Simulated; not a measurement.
# AlGaN2: moving Ga off its site

AlGaN2, P3m1, a = 3.172 Å, c = 5.143 Å. The structure is a Materials Project entry; whether it is the stable form wasn't checked. The program: PBE, PAW, 420 eV, Γ-centred 12×12×6 mesh on 4 atoms, Gaussian smearing 0.05 eV; no spin polarisation.

```yaml
crystal:
  lattice:
    - [3.17222, 0.00000, 0.00000]
    - [-1.58611, 2.74722, 0.00000]
    - [0.00000, 0.00000, 5.14278]
  atoms:
    - { symbol: Al, position: [0.00000, 0.00000, 0.99930] }
    - { symbol: Ga, position: [0.66667, 0.33333, 0.49727] }
    - { symbol: N, position: [0.66667, 0.33333, 0.11166] }
    - { symbol: N, position: [0.00000, 0.00000, 0.62817] }
```

Atom 2 (Ga) moves by x along the unit vector (0.577, 0.577, 0.577), with its periodic images; all else is held. y is the free energy of the cell over the start, F the force along the path summed over the moved atoms.

```
  x (Å) y (meV) F (eV/Å)
-0.1000     73.2      1.45
-0.0750        ?         ?
-0.0500     18.4      0.73
-0.0250      4.6      0.37
 0.0000      0.0      0.00
 0.0250      4.7     -0.37
 0.0500     18.7     -0.75
 0.0750     42.1     -1.12
 0.0875     57.3     -1.31
 0.1000     74.9     -1.50
```

Question: Fit y = c2 x² + c3 x³ + c4 x⁴ to the energies of the other rows, give the force constant, and predict energy and force of the missing row.

Answer: Least squares on the rows shown. y = 7431 x² + 856.2 x³ − 2578 x⁴. The force constant is 2 c2 = 14.9 eV/Å² (for all images moving together, not for a lone atom). The force −dy/dx at the missing row is 1.10 eV/Å (computed 1.10). At x = -0.0750 the fit asked for gives 41.4 meV. The run gave 41.3 meV, so the fit is 0.1 meV too high, a small miss on the scale of the series.

Cost: 10 runs of about 2.3 core-minutes in all, on Intel Xeon 6975P-C (Granite Rapids) (shared hosts).